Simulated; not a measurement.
The cell comes from COD entry 1522741, which wasn't checked; take it as a given geometry.

HfPt: DFT, PBE, all-electron PAW with datasets made for the crystal, scalar-relativistic.

```yaml
crystal:
  lattice:
    - [3.23, 0.0, 0.0]
    - [0.0, 3.23, 0.0]
    - [0.0, 0.0, 3.23]
  atoms:
    - { symbol: Hf, position: [0.0, 0.0, 0.0] }
    - { symbol: Pt, position: [0.5, 0.5, 0.5] }
kpoints:
  mp_grid: { grid: [11, 11, 11] }
  band_path:
    path:
      - [0.0, 0.0, 0.0]
      - [0.0, 0.5, 0.0]
      - [0.5, 0.5, 0.0]
      - [0.0, 0.0, 0.0]
      - [0.5, 0.5, 0.5]
      - [0.0, 0.5, 0.0]
      - [0.5, 0.5, 0.5]
      - [0.5, 0.5, 0.0]
    npoints: 8
scf:
  occupations: { method: fermi_dirac, width: 0.03 }
hamiltonian:
  xc: pbe
  pseudopotentials: { kind: all_electron, datasets: crystal }
output:
  forces: true
  stress: true
  eigenvalues: true
  efg: { contact_densities: true }
```

Output:

```
hamiltonian.pseudopotentials.datasets: crystal makes datasets for this crystal and solves the spheres of its atoms anew in each pass: cutoff 400.0 eV, the density's 1600.0 eV; for an error of 0.50 meV an atom under PBE, 1.0 meV for the cell; an energy difference from a run of another recipe may be off by several times the error for the cell, under r2SCAN by more, where some 0.1 meV an atom stays at smaller errors; Hf in spheres of 1.376 Å, 26 of its electrons in bands; Pt in spheres of 1.376 Å, 10 of its electrons in bands, 8 on its site; only band paths and densities of states list, in semicore columns, the levels of the semicore shells that are solved separately: 5s of Pt, 5p of Pt
band count auto-derived: 24 (N_el = 36.0; filled up to band 18; 22 by the electrons, moments and atoms)
Hf, Pt: output.efg is read without spin–orbit coupling, which moves field gradients at and beside such atoms by some per cent and up to a factor of two; PAW files take it under magnetization.noncollinear and magnetization.spin_orbit
Engine: dft
Pseudopotentials: kind: all_electron
Pseudopotential: Hf, paw, valence charge 26, recommended cutoff 400 eV (normal), Koelling and Harmon's equation, gaussian nucleus
Pseudopotential: Pt, paw, valence charge 18, recommended cutoff 400 eV (normal), Koelling and Harmon's equation, gaussian nucleus
Functional definition: PBE
  parameter kappa = 0.804
  parameter beta = 0.06672455060314922
  exchange = pbe_x(kappa = kappa, mu = beta*pi^2/3)
  correlation = pbe_c(beta = beta)
Crystal: 2 atoms, lattice volume = 33.698 Å³
Basis set: ecut = 400 eV, 619 PW (Γ), exchange–correlation on 48×48×48 points (8 copies of the dense FFT grid, shifted against one another)
Bands: 24, of which v1, the nominal top of the filled ones, is band 18 counted from 1 (17 counted from 0)
Symmetry: 48 space group operations
Space group: Pm-3m (ITA 221), of the structure as read, at distance tolerance 3.2e-5 Å
k-points: 56 of 1331
Non-local potential: Hf, projectors of the file, l = 0: 2, l = 1: 2, l = 2: 1, l = 3: 2
Non-local potential: Pt, projectors of the file, l = 0: 1, l = 1: 1, l = 2: 2
PAW form: soft (Blöchl's): semilocal exchange-correlation on the pseudo side does not see the compensation charge
PAW one-centre angular grid: Hf, 590 points (default); XC on its mesh's 1825 points in the sphere
PAW one-centre angular grid: Pt, 590 points (default); XC on its mesh's 1817 points in the sphere
Initial density: superposition of atomic densities (neutral atoms: chi_scale 0, normalization atom)
Initial wavefunctions: pseudopotential atomic-orbital guess
Functional: x = pbe(κ = 0.804, μ = 0.2195149727645171), c = pbe(β = 0.06672455060314922)
iter 1 solved again at ethr=9.79e-3 eV; its pass at ethr=1.00e-1 eV (dr2=3.53e0 eV) is discarded
SCF iter   1: F=—  HF=-911210.093490 eV  |F-HF|=—  |Δ(HF+E_count)|=         —  Δρ=1.00e-1  dr2=3.90e0  ethr=9.79e-3  ⟨swp⟩=2.0  Hψ=6493  notcnv=0
preconditioner: auto → Kerker (q_TF=auto, 2.759 Å⁻¹)  [metal: Δε(μ)=0.041 eV  Ē_g=16.336 eV  σ=0.030 eV  W_gap=0.32  n_scr=18 (ndim 8)  ℏωp=37.3 eV  f_vac=0.000  D(μ)=1.72/eV (n_scr^D=18)]
SCF iter   2: F=—  HF=-911209.527007 eV  |F-HF|=—  |Δ(HF+E_count)|=   5.66e-1  Δρ=4.38e-2  dr2=6.68e-1  ethr=9.79e-3  ⟨swp⟩=3.0  Hψ=2760  notcnv=0
SCF iter   3: F=—  HF=-911209.269854 eV  |F-HF|=—  |Δ(HF+E_count)|=   2.57e-1  Δρ=1.17e-2  dr2=7.32e-2  ethr=1.85e-3  ⟨swp⟩=3.3  Hψ=3147  notcnv=0
SCF iter   4: F=—  HF=-911209.256520 eV  |F-HF|=—  |Δ(HF+E_count)|=   1.33e-2  Δρ=6.20e-3  dr2=2.39e-2  ethr=2.03e-4  ⟨swp⟩=3.2  Hψ=3240  notcnv=0
iter 5 solved again at ethr=5.54e-6 eV; its pass at ethr=6.64e-5 eV (dr2=2.00e-3 eV) is discarded
SCF iter   5: F=—  HF=-911209.255185 eV  |F-HF|=—  |Δ(HF+E_count)|=   1.33e-3  Δρ=2.68e-3  dr2=1.99e-3  ethr=5.54e-6  ⟨swp⟩=2.6  Hψ=5526  notcnv=0  defer=2
SCF iter   6: F=—  HF=-911209.256930 eV  |F-HF|=—  |Δ(HF+E_count)|=   1.74e-3  Δρ=1.60e-3  dr2=6.33e-4  ethr=5.52e-6  ⟨swp⟩=3.0  Hψ=2666  notcnv=0
SCF iter   7: F=—  HF=-911209.257912 eV  |F-HF|=—  |Δ(HF+E_count)|=   9.82e-4  Δρ=2.84e-4  dr2=1.66e-5  ethr=1.76e-6  ⟨swp⟩=3.1  Hψ=3110  notcnv=0
SCF iter   8: F=—  HF=-911209.257908 eV  |F-HF|=—  |Δ(HF+E_count)|=   3.82e-6  Δρ=8.19e-5  dr2=3.51e-6  ethr=4.60e-8  ⟨swp⟩=3.1  Hψ=3047  notcnv=0
SCF iter   9: F=—  HF=-911209.257835 eV  |F-HF|=—  |Δ(HF+E_count)|=   7.36e-5  Δρ=2.90e-5  dr2=2.76e-7  ethr=9.75e-9  ⟨swp⟩=3.1  Hψ=2557  notcnv=0
SCF iter  10: F=-911209.257835 eV  HF=-911209.257835 eV  |F-HF|=1.07e-8  |Δ(HF+E_count)|=    0.00e0  Δρ=6.34e-6  dr2=8.48e-9  ethr=7.66e-10  ⟨swp⟩=3.1  Hψ=2722  notcnv=0
SCF 1 converged in 10 iterations: F = -911209.257835 eV  dr2 = 8.48e-9
  Residual-converged pass: ⟨swp⟩=3.8  Hψ=2438  notcnv=0  max |occ|·‖R‖ = 5.2e-6 eV (tolerance 5.3e-6 eV)  dr2=8.69e-9  dr2_onsite=3.10e-8  max |Δocc| = 4.4e-9
  greatest PAW one-centre occupation: 1.000 electrons in one spin orbital (limit 2), on the Hf atom at site 0 (counted from 0), in its partial waves of l = 3
NSCF: frozen V_eff on 57 k-points
SCF converged after 10 iterations
Free energy (F): -911209.257835 eV
Harris-Foulkes:  -911209.257835 eV  (|F-HF|=1.07e-8)
Internal energy: -911209.251091 eV  (E = F + TS)
E sigma→0 (E₀):  -911209.254463 eV
Entropy (-TS):   -0.006743 eV (-3.372 meV/atom)
Past the cutoff: the bands carry plane waves up to 1.75 times it, of which those up to 1.5 times it add -0.000357 eV an atom, each by itself; the spheres take 0.000219 eV an atom off the energy for waves past 1.75 times it
By the cutoff:   a pressure is off by up to 0.007 GPa (1.2 times the spheres' own share and the shells' term, over an atom's volume, and 0.004 GPa: a bound that held against runs at twice the plane waves)
Past the cutoffs: a stress includes 0.0017 GPa for waves and charges beyond them, in addition to the slope of what the spheres take
In the spheres:  the bands' charges fall short by 1.5e-6 e at most (sound up to 1e-3), those of shells solved beside the bands by 1.4e-7 e (sound up to 5e-4)
Fermi energy:    27.157801 eV
--- Per-component energies (eV) ---
  The terms above E_closure are by the made datasets' own strengths, without shells solved beside the bands.
--- Forces (eV/Å), atoms counted from 1 ---
  atom   1  Hf    -0.00000000     0.00000000     0.00000000
  atom   2  Pt     0.00000000    -0.00000000     0.00000000
  max |Σ_I F_I| component: 9.88e-29 eV/Å
--- Stress (GPa, compression-positive) ---
       21.156651       0.000000       0.000000
        0.000000      21.156651       0.000000
        0.000000       0.000000      21.156651
  P = ⅓ Tr σ = 21.1567 GPa (211.567 kbar)
  It holds what live shells' own plane waves past their cutoff add
--- PAW observables at the nuclei: V_zz in 10²¹ V/m², potentials from the cell's mean, atoms counted from 1 ---
  atom   1  Hf V_zz =    -0.000000   η = 0.0000   by run symmetry: forbidden
            electrostatic potential = -14190.045462 V   contact ρ = 7525254.237828 e/Å³
  atom   2  Pt V_zz =    +0.000000   η = 0.0000   by run symmetry: forbidden
            electrostatic potential = -16127.072943 V   contact ρ = 12077862.941110 e/Å³
--- Band table (eV; the first three rows and the last of 56) ---
  k-point 0: bands = ["-35.2098", "-3.7511", "-3.7511", "-3.7511", "14.8633", "14.8633", "14.8633", "14.8747", "14.8747", "14.8747", "14.8864", "17.4798", "20.8088", "20.8088", "23.6114", "23.6114", "23.6114", "28.3484", "28.3484", "32.2435", "32.2435"]
  k-point 1: bands = ["-35.2087", "-3.7846", "-3.7498", "-3.7498", "14.8609", "14.8642", "14.8642", "14.8710", "14.8752", "14.8752", "14.8848", "17.6649", "20.8850", "20.9341", "23.5900", "23.5900", "23.6525", "28.1606", "28.4004", "31.4131", "31.4131"]
  k-point 2: bands = ["-35.2056", "-3.8734", "-3.7460", "-3.7460", "14.8546", "14.8616", "14.8650", "14.8650", "14.8780", "14.8780", "14.8804", "18.2012", "21.1043", "21.2726", "23.5372", "23.5372", "23.7665", "27.6552", "28.4226", "30.1909", "30.1909"]
  k-point 55: bands = ["-35.1622", "-4.0586", "-4.0586", "-4.0571", "14.8530", "14.8589", "14.8589", "14.8589", "14.8900", "14.8900", "14.8904", "22.2433", "22.3745", "22.3745", "24.2284", "24.2284", "24.2594", "25.5234", "25.5234", "30.1659", "32.7061"]
```

Time and hardware: a run of the calculation behind this (2 atoms in its input) took 26 s (wall time) on one thread of Intel Xeon 6975P-C (Granite Rapids), with a peak memory of 0.83 GiB. Command: `dft run input.yaml --threads 1 --pin off --max-ram 2048MiB --backend cpu --events-out ev --progress --plain --runs-dir out`. The host was shared, so the time is rough. The program was a development build.
